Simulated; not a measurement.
# CrAgS2: what changed settings do, part 3 of 3

Aim: change settings of a sound input for CrAgS2 at random, sound and unsound, see how each run ends, and step back from each failure until it runs.

DFT PBE, scalar-relativistic, plane waves, PAW for the reference; the trials change it, as their inputs show. Earlier steps stand in the parts before.

These settings were drawn at random to show what each does; none of the numbers is a converged property of the crystal.

The input of step 2, to which the differences refer:

```yaml
crystal:
  lattice:
    - [1.7486984309, 1.0096115098, 6.827]
    - [-1.7486984309, 1.0096115098, 6.827]
    - [0.0, -2.0192230197, 6.827]
  atoms:
    - { symbol: Cr, position: [0.0, 0.0, 0.0], spin: 3.0 }
    - { symbol: Ag, position: [0.156, 0.156, 0.156] }
    - { symbol: S, position: [0.2713, 0.2713, 0.2713] }
    - { symbol: S, position: [0.7341, 0.7341, 0.7341] }
basis:
  ecutwfc: 420
kpoints:
  mp_grid: { grid: [6, 6, 6] }
hamiltonian:
  xc: pbe
scf:
  occupations: { method: gaussian, width: 0.1 }
  lower_state_search: "off"
output:
  forces: true
  stress: true
  eigenvalues: true
  populations: true
magnetization:
  spin_polarized: true
```

## 7. Trial 4

The COD entry's cell or inner coordinates are ideal or old and differ from later refinements, so a difference from it is no clean test against experiment.

Changes to input.yaml since step 2:

```diff
@@ -6,3 +6,3 @@
   atoms:
-    - { symbol: Cr, position: [0.0, 0.0, 0.0], spin: 3.0 }
+    - { symbol: Cr, position: [0.0, 0.0, 0.0], spin: 2.93 }
     - { symbol: Ag, position: [0.156, 0.156, 0.156] }
@@ -11,5 +11,5 @@
 basis:
-  ecutwfc: 420
+  ecutwfc: "18 Ha"
 kpoints:
-  mp_grid: { grid: [6, 6, 6] }
+  mp_grid: { grid: [4, 4, 1] }
 hamiltonian:
@@ -19,2 +19,4 @@
   lower_state_search: "off"
+  max_iter: 80
+  convergence: { dr2_threshold: "1e-11 eV" }
 output:
```

Started as:

```
> dft run input.yaml --threads 1 --pin off --max-ram 1331MiB --backend cpu --events-out ev --progress --plain --runs-dir out
```

The log of the run:

```text
Warning: crystal.symmetry: narrowed to the stabiliser of the k-point mesh — unitary ops 6 → 2; excluded 4 operations that carry a point of the 4×4×1 mesh (shift [0, 0, 0]) off the mesh (the run samples exactly the mesh kpoints.mp_grid names, as under crystal.symmetry.detect: false, and its converged state has the mesh's symmetry, not the crystal's; ε∞, the Born charges and the force constants of a linear response (`dielectric:` by the response, `phonons.method: dfpt`) are averaged over those of the crystal's operations that the state keeps within a tolerance, where `mesh_tensors`, `unaveraged_element` or `gamma_mean_max_change_ev_ang2` stands beside them; a row that `dielectric.field_direction` solves alone is averaged likewise, with nothing beside; a Γ-centred mesh of equal divisions is mapped onto itself by every operation and keeps the whole group, as does a half-shifted one under kpoints.further_shifts: images)
Warning: RAYON_NUM_THREADS=1 ignored (pool sized by the plan → 1); use --threads N
basis.fft_grid_basis auto: the FFT boxes are laid along the combinations [[1, 0, -1], [0, 1, -1], [0, 0, 1]] of the cell's own vectors, 3.497, 3.497 and 7.119 Å long. The dense box has 27×27×54 points. Along the cell's own vectors, as sized, it would have 54×54×54, 4.00 times as many. Of the 6 symmetry operations that the crystal satisfies within crystal.symmetry.tolerance (time reversal apart; of a slab, those that keep its plane) the dense box along the cell's own vectors carries 6, and the one as laid loses 4 of those. basis.fft_grid_basis: typed keeps the cell's own vectors: state it where this run's energies or levels are differenced outside the engine with another run's, or held beside a run that keeps those vectors.
Engine: dft, x86_64-unknown-linux-gnu
Pseudopotentials: kind: paw
Pseudopotential: Cr, paw, valence charge 14, recommended cutoff 420 eV (normal), Cr.paw
Pseudopotential: Ag, paw, valence charge 19, recommended cutoff 420 eV (normal), Ag.paw
Pseudopotential: S, paw, valence charge 6, recommended cutoff 420 eV (normal), S.paw
Functional definition: PBE
  parameter kappa = 0.804
  parameter beta = 0.06672455060314922
  exchange = pbe_x(kappa = kappa, mu = beta*pi^2/3)
  correlation = pbe_c(beta = beta)
Crystal: 4 atoms, lattice volume = 72.319 Å³
Basis set: ecut = 489.804952427784 eV, 1777 PW (Γ), FFT grids on a1−a3, a2−a3, a3, exchange–correlation on 54×54×108 points (8 copies of the dense FFT grid, shifted against one another)
Bands: 29, of which v1, the nominal top of the filled ones, is band 23 counted from 1 (22 counted from 0)
Symmetry: 2 space group operations
k-points: 7 of 16 (time reversal used)
Non-local potential: Cr, projectors of the file, l = 0: 3, l = 1: 2, l = 2: 3, l = 3: 1
Non-local potential: Ag, projectors of the file, l = 0: 3, l = 1: 2, l = 2: 2, l = 3: 1
Non-local potential: S, projectors of the file, l = 0: 2, l = 1: 2, l = 2: 2
PAW form: soft (Blöchl's): semilocal exchange-correlation on the pseudo side does not see the compensation charge
PAW one-centre angular grid: Cr, 590 points (default); XC on 64 Gauss nodes
PAW one-centre angular grid: Ag, 590 points (default); XC on 64 Gauss nodes
PAW one-centre angular grid: S, 110 points (default); XC on 64 Gauss nodes
Initial density: superposition of atomic densities (chi_scale 0.1, normalization cell, long waves kept (reshape's long-wave potential 0.20 eV rms))
Starting moments: Σ|m| = 2.93 μB on 1 of 4 sites
Initial wavefunctions: pseudopotential atomic-orbital guess
Functional: x = pbe(κ = 0.804, μ = 0.2195149727645171), c = pbe(β = 0.06672455060314922)
SCF iter   1: F=—  HF=-12775.338820 eV  |F-HF|=—  |Δ(HF+E_count)|=         —  Δρ=4.63e-2 (↑4.63e-2 ↓3.80e-2)  dr2=1.45e1  dr2_m=2.17e-1  M=2.952 μB ∫|m|=3.128 μB  β_m=0.30  ethr=3.10e-3  ⟨swp⟩=5.0  Hψ=1603  notcnv=0
preconditioner: auto → Resta (q_TF=auto, 2.521 Å⁻¹)  ε∞=10.9  [insulator: Δε(μ)=0.164 eV  Ē_g=7.464 eV  σ=0.100 eV  W_gap=0.75  n_scr=22 (ndim 8)  ℏωp=23.5 eV  f_vac=0.000  D(μ)=1.24/eV (n_scr^D=2)  ε∞_Penn≈10.9]
spin=Collinear: Resta preconditioning applied to the charge; magnetization (m = ρ↑ − ρ↓) channel mixes plain (no charge-response kernel on spin).
SCF iter   2: F=—  HF=-12774.448830 eV  |F-HF|=—  |Δ(HF+E_count)|=   8.90e-1  Δρ=3.03e-2 (↑2.30e-2 ↓3.03e-2)  dr2=2.28e0  dr2_m=1.35e-1  M=3.000 μB ∫|m|=3.191 μB  β_m=0.30  ethr=3.10e-3  ⟨swp⟩=3.1  Hψ=755  notcnv=0  defer=18
SCF iter   3: F=—  HF=-12774.234779 eV  |F-HF|=—  |Δ(HF+E_count)|=   2.14e-1  Δρ=1.81e-2 (↑1.81e-2 ↓1.65e-2)  dr2=1.17e0  dr2_m=1.22e-1  M=3.000 μB ∫|m|=3.237 μB  β_m=0.30  ethr=3.10e-3  ⟨swp⟩=2.0  Hψ=618  notcnv=0  defer=22
SCF iter   4: F=—  HF=-12774.094559 eV  |F-HF|=—  |Δ(HF+E_count)|=   1.40e-1  Δρ=1.45e-2 (↑1.45e-2 ↓9.73e-3)  dr2=2.67e-1  dr2_m=8.05e-2  M=3.000 μB ∫|m|=3.258 μB  β_m=0.30  ethr=2.60e-3  ⟨swp⟩=2.2  Hψ=536  notcnv=0  defer=22
SCF iter   5: F=—  HF=-12774.082362 eV  |F-HF|=—  |Δ(HF+E_count)|=   1.22e-2  Δρ=8.91e-3 (↑6.77e-3 ↓8.91e-3)  dr2=2.64e-2  dr2_m=3.68e-2  M=3.000 μB ∫|m|=3.258 μB  β_m=0.30  ethr=5.92e-4  ⟨swp⟩=2.4  Hψ=596  notcnv=0  defer=20
Mixer restart at iter 5: flushing history
spin-set hold released at iteration 5 (the charge has settled, or the pull on large starting moments outlasts its swing): the magnetisation degrees of freedom join the quasi-Newton model from the next iteration; the mixer history was flushed
SCF iter   6: F=—  HF=-12774.097964 eV  |F-HF|=—  |Δ(HF+E_count)|=   1.56e-2  Δρ=6.00e-3 (↑5.96e-3 ↓6.00e-3)  dr2=9.96e-3  dr2_m=2.18e-2  M=3.000 μB ∫|m|=3.267 μB  β_m=0.65  ethr=5.87e-5  ⟨swp⟩=1.5  Hψ=411  notcnv=0  defer=20
SCF iter   7: F=—  HF=-12774.124259 eV  |F-HF|=—  |Δ(HF+E_count)|=   2.63e-2  Δρ=4.18e-3 (↑4.18e-3 ↓2.76e-3)  dr2=3.91e-2  dr2_m=6.30e-4  M=3.000 μB ∫|m|=3.271 μB  β_m=0.50  ethr=2.21e-5  ⟨swp⟩=2.0  Hψ=750  notcnv=0  defer=20
SCF iter   8: F=—  HF=-12774.118862 eV  |F-HF|=—  |Δ(HF+E_count)|=   5.40e-3  Δρ=4.00e-4 (↑3.96e-4 ↓4.00e-4)  dr2=1.05e-3  dr2_m=1.80e-5  M=3.000 μB ∫|m|=3.281 μB  β_m=0.75  ethr=2.21e-5  ⟨swp⟩=2.0  Hψ=708  notcnv=0  defer=20
SCF iter   9: F=—  HF=-12774.119040 eV  |F-HF|=—  |Δ(HF+E_count)|=   1.78e-4  Δρ=1.59e-4 (↑1.57e-4 ↓1.59e-4)  dr2=1.35e-4  dr2_m=6.00e-7  M=3.000 μB ∫|m|=3.280 μB  β_m=0.86  ethr=2.34e-6  ⟨swp⟩=2.1  Hψ=583  notcnv=0  defer=20
SCF iter  10: F=—  HF=-12774.119081 eV  |F-HF|=—  |Δ(HF+E_count)|=   4.10e-5  Δρ=8.18e-5 (↑8.18e-5 ↓7.62e-5)  dr2=1.90e-5  dr2_m=1.05e-7  M=3.000 μB ∫|m|=3.280 μB  β_m=0.81  ethr=2.99e-7  ⟨swp⟩=2.0  Hψ=546  notcnv=0  defer=20
SCF iter  11: F=—  HF=-12774.119046 eV  |F-HF|=—  |Δ(HF+E_count)|=   3.47e-5  Δρ=3.20e-5 (↑3.20e-5 ↓2.61e-5)  dr2=1.91e-6  dr2_m=9.54e-8  M=3.000 μB ∫|m|=3.280 μB  β_m=0.84  ethr=4.22e-8  ⟨swp⟩=2.2  Hψ=650  notcnv=0  defer=20
SCF iter  12: F=—  HF=-12774.119063 eV  |F-HF|=—  |Δ(HF+E_count)|=   1.68e-5  Δρ=1.05e-5 (↑1.05e-5 ↓4.22e-6)  dr2=1.70e-7  dr2_m=1.56e-8  M=3.000 μB ∫|m|=3.280 μB  β_m=0.92  ethr=4.24e-9  ⟨swp⟩=2.1  Hψ=591  notcnv=0  defer=20
SCF iter  13: F=—  HF=-12774.119063 eV  |F-HF|=—  |Δ(HF+E_count)|=   5.44e-8  Δρ=3.56e-6 (↑3.56e-6 ↓1.41e-6)  dr2=1.87e-8  dr2_m=1.27e-9  M=3.000 μB ∫|m|=3.280 μB  β_m=0.91  ethr=3.77e-10  ⟨swp⟩=2.0  Hψ=527  notcnv=0  defer=20
SCF iter  14: F=—  HF=-12774.119063 eV  |F-HF|=—  |Δ(HF+E_count)|=   2.99e-9  Δρ=1.16e-6 (↑1.16e-6 ↓6.58e-7)  dr2=3.36e-9  dr2_m=6.96e-11  M=3.000 μB ∫|m|=3.280 μB  β_m=0.96  ethr=4.15e-11  ⟨swp⟩=2.1  Hψ=621  notcnv=0  defer=20
SCF iter  15: F=—  HF=-12774.119063 eV  |F-HF|=—  |Δ(HF+E_count)|=  3.20e-10  Δρ=5.02e-7 (↑5.02e-7 ↓2.80e-7)  dr2=6.81e-10  dr2_m=1.20e-11  M=3.000 μB ∫|m|=3.280 μB  β_m=0.98  ethr=7.46e-12  ⟨swp⟩=1.1  Hψ=388  notcnv=0  defer=20
SCF iter  16: F=—  HF=-12774.119063 eV  |F-HF|=—  |Δ(HF+E_count)|=  1.64e-11  Δρ=1.24e-7 (↑1.24e-7 ↓8.92e-8)  dr2=3.52e-11  dr2_m=4.18e-13  M=3.000 μB ∫|m|=3.280 μB  β_m=0.90  ethr=1.51e-12  ⟨swp⟩=2.6  Hψ=584  notcnv=0  defer=20
SCF iter  17: F=-12774.119063 eV  HF=-12774.119063 eV  |F-HF|=0.00e0  |Δ(HF+E_count)|=  1.82e-12  Δρ=2.39e-8 (↑2.39e-8 ↓2.35e-8)  dr2=2.27e-12  dr2_m=1.09e-14  M=3.000 μB ∫|m|=3.280 μB  ethr=1.00e-12  ⟨swp⟩=11.1  Hψ=1870  notcnv=0
SCF 1 converged in 17 iterations: F = -12774.119063 eV  dr2 = 2.27e-12
SCF converged after 17 iterations
Magnetization: 3.0000 μB (24.0000 up, 21.0000 down)
Absolute magnetization: 3.2815 μB (∫|ρ↑−ρ↓|, with the PAW one-centre terms)
Spin contamination: 0.0593 ħ² per cell (⟨S²⟩ above its minimum at these occupations)
Per-site moments (μB) at R_I (Å): [(2.6724703716587266, 0.9840908156144539), (0.00964394509453606, 0.97410196125), (-0.06110122946155019, 0.97410196125), (-0.027918798923442987, 1.0091258070344418)]
Free energy (F): -12774.119063 eV
Harris-Foulkes:  -12774.119063 eV  (|F-HF|=0.00e0)
Internal energy: -12774.119063 eV  (E = F + TS)
E sigma→0 (E₀):  -12774.119063 eV
Fermi energy:    10.570733 eV
--- Per-component energies (eV) ---
  E_band       = -578.601600
  E_kinetic    = 1084.375604
  E_local      = -5024.786129  (includes V_loc(G=0)·N_el)
  E_nonlocal   = 220.008939
  E_hartree    = 2196.727891
  E_xc         = -517.568849
  E_vxc        = -586.279084  (∫ρ·V_xc dr)
  E_paw        = -6301.236070  (= ΣΔE_a)
  E_vpaw       = -665.376979  (= ΣTr[D̂ρ^β])
  E_aug_tail   = 0.000320  (compensation charges beyond the density's cutoff)
  E_ewald      = -4431.640769
  E_smearing   = -0.000000  (= −TS)
  E_closure    = 0.000000  (closes the sum)
  Σ components = -12774.119063   (vs F -12774.119063, Δ=0.00e0)
--- Forces (eV/Å), atoms counted from 1 ---
  atom   1  Cr     0.00000000     0.04533731     0.01686892
  atom   2  Ag     0.00000000     0.00231663    -0.34558049
  atom   3  S      0.00000000     0.06807438     0.60781532
  atom   4  S      0.00000000    -0.11572830    -0.27910363
  max |Σ_I F_I| component: 1.21e-7 eV/Å
--- Stress (GPa, compression-positive) ---
        2.771755       0.000000       0.000000
        0.000000       1.899528       0.091027
        0.000000       0.091027       1.362218
  P = ⅓ Tr σ = 2.0112 GPa (20.112 kbar)
--- Band table (eV; the first three rows and the last of 14) ---
  k-point 0 ↑: bands = ["-80.9651", "-62.4689", "-44.5294", "-44.4390", "-44.4360", "-33.8466", "-33.8093", "-33.7865", "-3.8409", "-2.4207", "3.8837", "5.5906", "6.2357", "6.2382", "6.5574", "6.5611", "6.9147", "6.9168", "8.8881", "8.9033", "8.9109", "9.0678", "10.1188", "10.1221", "12.3190", "12.5020", "12.5023", "15.9056", "17.9826"]
  k-point 1 ↑: bands = ["-80.9649", "-62.4680", "-44.5288", "-44.4439", "-44.4379", "-33.8451", "-33.8158", "-33.7966", "-3.2333", "-2.2329", "4.5120", "5.4415", "5.6167", "6.1421", "6.1732", "6.6438", "6.7235", "7.1466", "7.4857", "8.4330", "8.8631", "9.4050", "9.7826", "10.1590", "11.3072", "12.1832", "13.8708", "16.3766", "17.1107"]
  k-point 2 ↑: bands = ["-80.9646", "-62.4671", "-44.5282", "-44.4491", "-44.4394", "-33.8441", "-33.8242", "-33.8041", "-2.2584", "-2.2245", "4.1265", "5.0486", "5.2444", "6.0364", "6.0574", "6.6788", "6.9621", "7.1931", "7.5340", "8.3646", "8.7970", "8.9715", "9.4229", "9.6345", "11.7889", "12.1300", "14.2742", "15.4264", "16.0163"]
  k-point 6 ↓: bands = ["-80.9604", "-59.5144", "-44.5185", "-44.4424", "-44.4420", "-30.9669", "-30.9198", "-30.8744", "-2.3145", "-2.1900", "4.1726", "5.1393", "5.6103", "5.8903", "6.0034", "7.0389", "7.1502", "8.0520", "8.1371", "8.3582", "8.7287", "10.9660", "12.5280", "12.7118", "13.4531", "13.7000", "13.7458", "14.0251", "17.4848"]
--- Löwdin populations: 4 sites ---
  site symbol       q [e]    m [muB]
     0     Cr     13.2922     3.0479
     1     Ag     18.4617     0.0361
     2      S      6.4225    -0.1007
     3      S      6.5795    -0.0289
  spilling = 0.005423 (of n_electrons = 45.000000)
```

Run time: 3.6 s. Hardware: 1 thread of an x86-64 CPU, shared host; peak memory 0.44 GiB.

The run converges in 17 SCF iterations on 7 irreducible k-points: energy 52.3 meV per atom above the reference, pressure 2.01 GPa, largest force 0.612 eV/Å, gap between the k-points 0.81 eV, cell moment 3.00 μB. It warns that the mesh lowers the symmetry.

## 8. The trials side by side

What follows sums up all 3 parts.

| trial | keys drawn | first outcome | set back | last run, energy against the reference (per atom) | its CPU time |
| --- | --- | --- | --- | --- | --- |
| 1 | the wavefunction cutoff, the outputs asked, the spin settings, the functional | refused | the wavefunction cutoff | n/a | 11 s |
| 2 | the k-points, the potentials | converged | none | n/a | 17 s |
| 3 | the SCF limits | converged | none | 0.00 meV | 10 s |
| 4 | the wavefunction cutoff, the SCF limits, the k-points | converged | none | 52.3 meV | 3.5 s |

Of the 4 drawn inputs in this table 3 converged at once. Energies (at zero smearing) are compared only where functional, U, dispersion, potentials, charge, fields and number of atoms are the reference's. Settings here are deliberately varied, not converged.
